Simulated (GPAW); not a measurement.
TiNi in GPAW: convergence with convergence criteria

Input of the first run (convergence criteria density=0.001 energy=0.01 eigenstates=0.0001); the others differ in this setting and in those tied to it:

File run.py:

```python
from ase.dft.bandgap import bandgap
from ase.io import read, write
from ase.units import GPa
from gpaw import GPAW, PW

atoms = read('TiNi.xyz')
atoms.set_initial_magnetic_moments([1.0, 1.0])

calc = GPAW(mode=PW(600),
            xc='PBE',
            kpts={'size': (7, 7, 7), 'gamma': True},
            occupations={'name': 'fermi-dirac', 'width': 0.05},
            nbands=27,
            convergence={'density': 0.001, 'energy': 0.01, 'eigenstates': 0.0001},
            maxiter=100,
            txt='gpaw.txt')
atoms.calc = calc
energy = atoms.get_potential_energy()
forces = atoms.get_forces()
stress = atoms.get_stress()
calc.write('gs.gpw')
write('result.traj', atoms)
print(f'Energy: {energy:.6f} eV')
print('Forces (eV/A):')
print(forces.round(4))
print('Stress (GPa):', (stress / GPa).round(3))
print('Moments:', calc.get_magnetic_moments().round(3))
print('Fermi level:', round(calc.get_fermi_level(), 4), 'eV')
print(f'Gap: {bandgap(calc)[0]:.4f} eV, direct: {bandgap(calc, direct=True)[0]:.4f} eV')
```

File TiNi.xyz:

```xyz
2
Lattice="2.9880661300 0.0000000000 0.0000000000 0.0000000000 2.9880661300 0.0000000000 0.0000000000 0.0000000000 2.9880661300" Properties=species:S:1:pos:R:3 pbc="T T T"
Ni     0.0000000000      0.0000000000      0.0000000000
Ti     1.4940330650      1.4940330650      1.4940330650
```

Potentials or basis: GPAW PAW data sets (gpaw-data 1.2.1), pw.

Launch:

```bash
$ OMP_NUM_THREADS=1 python run.py
```

The cell comes from a database or a generator and needn't be the stable form of this composition.

Hardware: 1 thread of Arm Neoverse V1, with other jobs on the host.

| convergence criteria | energy less the tightest run, at zero smearing (meV/atom) | pressure (GPa) | SCF cycles | CPU time (s) | peak memory (GiB) |
| --- | --- | --- | --- | --- | --- |
| density=0.001 energy=0.01 eigenstates=0.0001 | 0.00 | 3.60 | 11 | 27 | 0.16 |
| default | 0.00 | 3.88 | 15 | 36 | 0.16 |
| density=1e-05 energy=1e-05 | 0.00 | 3.88 | 15 | 36 | 0.16 |
| density=1e-05 forces=0.0001 | 0.00 | 3.88 | 16 | 37 | 0.16 |
| density=1e-06 energy=1e-06 eigenstates=1e-10 | 0.00 | 3.88 | 17 | 40 | 0.16 |

Against the tightest run, the energy stays within 1 meV/atom from density=0.001 energy=0.01 eigenstates=0.0001 on; the pressure stays within 0.1 GPa from default on. The tightest run that finished is the yardstick and may itself not be fully converged.

Caveat, for the tightest run too: the stock nickel data set gives pressures a few GPa off other programs.
